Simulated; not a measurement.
## CrSBr: the effect of functional

The system is CrSBr.

```
Br Cr S
1.0
     3.54046    0.00000    0.00000
     0.00000    4.75547    0.00000
     0.00000    0.00000    8.39404
Br Cr S
2 2 2
Direct
  0.50000 0.50000 0.33404
  0.00000 0.00000 0.66596
  0.00000 0.50000 0.12126
  0.50000 0.00000 0.87874
  0.00000 0.00000 0.07050
  0.50000 0.50000 0.92950
```

The cell is a database's computed one.

Alike in all runs:

| Property | Result |
| --- | --- |
| Program | unnamed code |
| Task | band structure |
| Potentials or basis | all-electron LAPW, scalar-relativistic |
| Cutoff | 258 eV (chosen from the basis error) |
| Basis error allowed | 0.002 eV/atom |
| k mesh | 8 × 6 × 3 |
| Occupations | fermi-dirac, width 0.05 eV |
| Spin | collinear spin, ferromagnetic start |
| Starting moments | [0.0, 0.0, 3.0, 3.0, 0.0, 0.0] μB |

**Question.** One run gave: gap on the mesh 0.16 eV; pressure -5.3 GPa; largest force 0.50 eV/Å. Which functional did it use?
A. r2SCAN
B. PBEsol
C. LDA

**Answer.** C.

```csv
functional,gap on the mesh (eV),pressure (GPa),largest force (eV/Å)
LDA,0.16,-5.3,0.50
PBEsol,0.32,-2.9,0.34
r2SCAN,1.07,-0.1,0.02
```

Caveats: only a ferromagnetic start was run, and an antiferromagnetic order may lie lower in energy.

A k mesh can miss the band edges.

Runs at the PBE level aren't shown here.

Wall time of the runs with 6 atoms in the input: LDA band structure, 61 s; PBEsol band structure, 82 s; r2SCAN band structure, 90 s. They ran on 4 threads of AMD EPYC 7R13 (Zen 3). The times give a sense of scale, and aren't a controlled comparison. The hosts were shared, and the program was a development build.
